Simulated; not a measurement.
Set up this calculation, as the native input.

| Quantity | Value |
| --- | --- |
| Task | single point |
| Functional | PBE |
| Potentials or basis | built-in PAW |
| Cutoff | 420 eV (not typed: the program's choice for these potentials) |
| k mesh | 8 × 8 × 8 |
| Occupations | fermi-dirac, width 0.05 eV |
| Spin | collinear spin, ferromagnetic start |
| Starting moments | [1.0, 1.0, 0.0, 0.0, 0.0, 0.0] μB |

YbClO:

```xyz
6
Lattice="1.9428 1.1217 9.2418 -1.9428 1.1217 9.2418 0.0000 -2.2433 9.2418" Properties=species:S:1:pos:R:3 pbc="T T T"
Yb   -0.0237    0.0112   17.0362
Yb   -0.0216   -0.0097   10.7314
Cl   -0.0019   -0.0392   24.6015
Cl    0.0158    0.0753    3.1059
O     0.0474    0.0541   19.3144
O     0.0036    0.0430    8.4404
```

The cell is a database's computed one.

The cell isn't the ideal one: atoms moved at random, drawn with an rms of 0.05 Å.

One way to write it, as run:

input.yaml

```yaml
crystal:
  lattice:
    - [1.9427879621, 1.1216691529, 9.2418421376]
    - [-1.9427879621, 1.1216691529, 9.2418421376]
    - [0.0, -2.2433383058, 9.2418421376]
  atoms:
    - { symbol: Yb, position: [0.610033, 0.622209, 0.611136], spin: 1.0 }
    - { symbol: Yb, position: [0.380055, 0.391175, 0.389942], spin: 1.0 }
    - { symbol: Cl, position: [0.88101, 0.881981, 0.898975] }
    - { symbol: Cl, position: [0.127272, 0.119155, 0.089639] }
    - { symbol: O, position: [0.716869, 0.69248, 0.68054] }
    - { symbol: O, position: [0.311732, 0.309886, 0.291659] }
hamiltonian:
  xc: pbe
  pseudopotentials: { kind: paw }
magnetization:
  spin_polarized: true
kpoints:
  mp_grid: { grid: [8, 8, 8] }
scf:
  occupations: { method: fermi_dirac, width: 0.05 }
output:
  forces: true
  stress: true
  eigenvalues: true
```

Potentials or basis: built-in PAW.

The run is started by

```sh
$ dft run input.yaml --threads 2 --pin off --max-ram 5120MiB --backend cpu --events-out ev --progress --plain --runs-dir out
```

It gave:

| Property | Result |
| --- | --- |
| Pressure | -3.7 GPa |
| Largest force | 1.225 eV/Å |
| Band gap on the k mesh | none (metal or under the smearing width) |
| Net moment | 2.00 μB per cell |
| Absolute moment | 2.04 μB per cell |
| Site moments | Yb +0.75; Cl +0.05, +0.04; O +0.19, +0.18 μB |

Caveat: spin-orbit coupling is left out, which moves the levels of the heavy elements; without U or exact exchange the f levels are misplaced, which can close gaps and shift moments and volumes.

Wall time 11 min on 2 threads of Arm Neoverse V1, on a shared host, peak memory 2.7 GiB.
